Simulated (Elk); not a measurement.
Here is an Elk 11.2.3 (patched build) calculation.

Contents of elk.in:

```
tasks
  0
  33
  43
  53

xctype
  20

rgkmax
  8.0

gmaxvr
  14.0

lmaxapw
  9

lmaxo
  8

nrmtscf
  1.5

nempty
  8

epspot
  1e-06

epsengy
  1e-05

maxscl
  120

stype
  3

swidth
  0.001837466

tforce
  .true.

plot3d
  0 0 0
  1 0 0
  0 1 0
  0 0 1
  11 11 88

tshift
  .false.

sppath
  './'

avec
  5.54666099527 0.00000000000 0.00000000000
  -2.77333049754 4.80354932814 0.00000000000
  0.00000000000 0.00000000000 46.09762022513

atoms
  2
  'Au.in'
  3
  0.6666666700 0.3333333400 0.3074550457   0.000 0.000 0.000
  0.6666666700 0.3333333400 0.5000000000   0.000 0.000 0.000
  0.6666666700 0.3333333400 0.6925449543   0.000 0.000 0.000
  'Ag.in'
  2
  0.0000000000 0.0000000000 0.4037275229   0.000 0.000 0.000
  0.0000000000 0.0000000000 0.5962724771   0.000 0.000 0.000

ngridk
  7 7 1
```

Contents of Au.in:

```
 'Au'                                       : spsymb
 'gold'                                     : spname
  -79.0000                                  : spzn
   359048.0562                              : spmass
  0.225018E-06    2.6000    44.0868    700    : rminsp, rmt, rmaxsp, nrmt
  22                                        : nstsp
   1   0   1   2.00000  T                   : nsp, lsp, ksp, occsp, spcore
   2   0   1   2.00000  T
   2   1   1   2.00000  T
   2   1   2   4.00000  T
   3   0   1   2.00000  T
   3   1   1   2.00000  T
   3   1   2   4.00000  T
   3   2   2   4.00000  T
   3   2   3   6.00000  T
   4   0   1   2.00000  T
   4   1   1   2.00000  T
   4   1   2   4.00000  T
   4   2   2   4.00000  T
   4   2   3   6.00000  T
   4   3   3   6.00000  F
   4   3   4   8.00000  F
   5   0   1   2.00000  T
   5   1   1   2.00000  F
   5   1   2   4.00000  F
   5   2   2   4.00000  F
   5   2   3   6.00000  F
   6   0   1   1.00000  F
   1                                        : apword
    0.1500   0  F                           : apwe0, apwdm, apwve
   0                                        : nlx
   7                                        : nlorb
   0   2                                    : lorbl, lorbord
    0.1500   0  F                           : lorbe0, lorbdm, lorbve
    0.1500   1  F
   1   2                                    : lorbl, lorbord
    0.1500   0  F                           : lorbe0, lorbdm, lorbve
    0.1500   1  F
   2   2                                    : lorbl, lorbord
    0.1500   0  F                           : lorbe0, lorbdm, lorbve
    0.1500   1  F
   3   2                                    : lorbl, lorbord
    0.1500   0  F                           : lorbe0, lorbdm, lorbve
    0.1500   1  F
   3   2                                    : lorbl, lorbord
    0.1500   0  F                           : lorbe0, lorbdm, lorbve
   -2.9275   0  T
   1   2                                    : lorbl, lorbord
    0.1500   0  F                           : lorbe0, lorbdm, lorbve
   -2.0422   0  T
   2   2                                    : lorbl, lorbord
    0.1500   0  F                           : lorbe0, lorbdm, lorbve
   -0.2406   0  T
```

Contents of Ag.in:

```
 'Ag'                                       : spsymb
 'silver'                                   : spname
  -47.0000                                  : spzn
   196631.6998                              : spmass
  0.291730E-06    2.4100    45.2731    600    : rminsp, rmt, rmaxsp, nrmt
  15                                        : nstsp
   1   0   1   2.00000  T                   : nsp, lsp, ksp, occsp, spcore
   2   0   1   2.00000  T
   2   1   1   2.00000  T
   2   1   2   4.00000  T
   3   0   1   2.00000  T
   3   1   1   2.00000  T
   3   1   2   4.00000  T
   3   2   2   4.00000  T
   3   2   3   6.00000  T
   4   0   1   2.00000  F
   4   1   1   2.00000  F
   4   1   2   4.00000  F
   4   2   2   4.00000  F
   4   2   3   6.00000  F
   5   0   1   1.00000  F
   1                                        : apword
    0.1500   0  F                           : apwe0, apwdm, apwve
   0                                        : nlx
   6                                        : nlorb
   0   2                                    : lorbl, lorbord
    0.1500   0  F                           : lorbe0, lorbdm, lorbve
    0.1500   1  F
   1   2                                    : lorbl, lorbord
    0.1500   0  F                           : lorbe0, lorbdm, lorbve
    0.1500   1  F
   2   2                                    : lorbl, lorbord
    0.1500   0  F                           : lorbe0, lorbdm, lorbve
    0.1500   1  F
   0   2                                    : lorbl, lorbord
    0.1500   0  F                           : lorbe0, lorbdm, lorbve
   -3.4920   0  T
   1   2                                    : lorbl, lorbord
    0.1500   0  F                           : lorbe0, lorbdm, lorbve
   -2.0961   0  T
   2   2                                    : lorbl, lorbord
    0.1500   0  F                           : lorbe0, lorbdm, lorbve
   -0.2735   0  T
```

Potentials or basis: APW+lo.

Run with:

```console
$ OMP_NUM_THREADS=8 elk
```

Q: Estimate the work function.

A: 5.22 eV.

Q: Estimate the band gap on the k mesh.

A: None (metal or under the smearing width).

Forces on the atoms (eV/Å):
```
Au   0.000  0.000 -0.040
Ag   0.000  0.000 -0.099
Au   0.000  0.000  0.000
Ag   0.000  0.000  0.099
Au   0.000  0.000  0.040
```

Caveat: levels beside a vacuum are less certain in this program; with lmaxo under 10 this program's forces and energies of distorted or low-symmetry cells aren't converged; forces at this basis size can be off by some per cent; some core charge leaks from the spheres. Spin-orbit coupling is left out, which matters for the levels of Au.

Timing: the PBE single point behind this (5 atoms in its input) took 80 s (wall time) on 8 threads of Arm Neoverse V1. The host was shared, so the time is rough.
